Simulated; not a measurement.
# ZnO (zincite): the cost of one run

Method: DFT r2SCAN, scalar-relativistic, plane waves, PAW.

1 further run of the same task is left out (set aside as unsound or not needed).

## 1. Starting point

Symmetry: P6_3mc, No. 186, hexagonal system. Conventional cell: a = 3.235 Å, b = 3.235 Å, c = 5.211 Å, α = 90.00°, β = 90.00°, γ = 120.00°. Around Zn (site symmetry 3m) lie 4 O at 1.97 to 1.98 Å. Around O (site symmetry 3m) lie 4 Zn at 1.97 to 1.98 Å.

Structure file:

```
CELL_PARAMETERS angstrom
3.23520 0.00000 0.00000
-1.61760 2.80177 0.00000
0.00000 0.00000 5.21136
ATOMIC_POSITIONS crystal
Zn 0.33333 0.66667 0.49969
Zn 0.66667 0.33333 0.99969
O 0.66667 0.33333 0.37932
O 0.33333 0.66667 0.87932
```

This cell was relaxed beforehand with the same method: volume 11.81 Å³/atom, gap on the mesh 1.24 eV.

## 2. Bands, states and charges

The input, input.yaml:

```yaml
crystal:
  lattice:
    - [3.2352047606, 0.0, 0.0]
    - [-1.6176023803, 2.8017695091, 0.0]
    - [0.0, 0.0, 5.2113589508]
  atoms:
    - { symbol: Zn, position: [0.3333333333, 0.6666666667, 0.4996911392] }
    - { symbol: Zn, position: [0.6666666667, 0.3333333333, -0.0003088608] }
    - { symbol: O, position: [0.6666666667, 0.3333333333, 0.3793188608] }
    - { symbol: O, position: [0.3333333333, 0.6666666667, 0.8793188608] }
basis:
  ecutwfc: 500
kpoints:
  mp_grid: { grid: [9, 9, 6] }
  band_path:
    path:
      - [[0.0, 0.0, 0.0], [0.5, 0.0, 0.0], [0.33333333, 0.33333333, 0.0], [0.0, 0.0, 0.0], [0.0, 0.0, 0.5], [0.5, 0.0, 0.5], [0.33333333, 0.33333333, 0.5], [0.0, 0.0, 0.5]]
      - [[0.5, 0.0, 0.5], [0.5, 0.0, 0.0]]
      - [[0.33333333, 0.33333333, 0.5], [0.33333333, 0.33333333, 0.0]]
    npoints: 14
hamiltonian:
  xc: r2scan
scf:
  occupations: { method: gaussian, width: 0.02 }
  n_extra_bands: 10
output:
  forces: true
  stress: true
  eigenvalues: true
  populations: true
  dos: { projected: true, de: 0.02, nscf_kmesh: { grid: [14, 14, 9] } }
  bader: true
  write_density: true
  write_potential: true
  elf: true
  volumetric_format: npy
```

Run with:

```bash
> dft run input.yaml --threads 2 --pin off --max-ram 5120MiB --backend cpu --events-out ev --progress --plain --runs-dir out
```

Q: Estimate wall time and peak memory on 2 threads of Intel Xeon Platinum 8488C (Sapphire Rapids), shared host.

About 51 s, with a peak of 0.52 GiB.
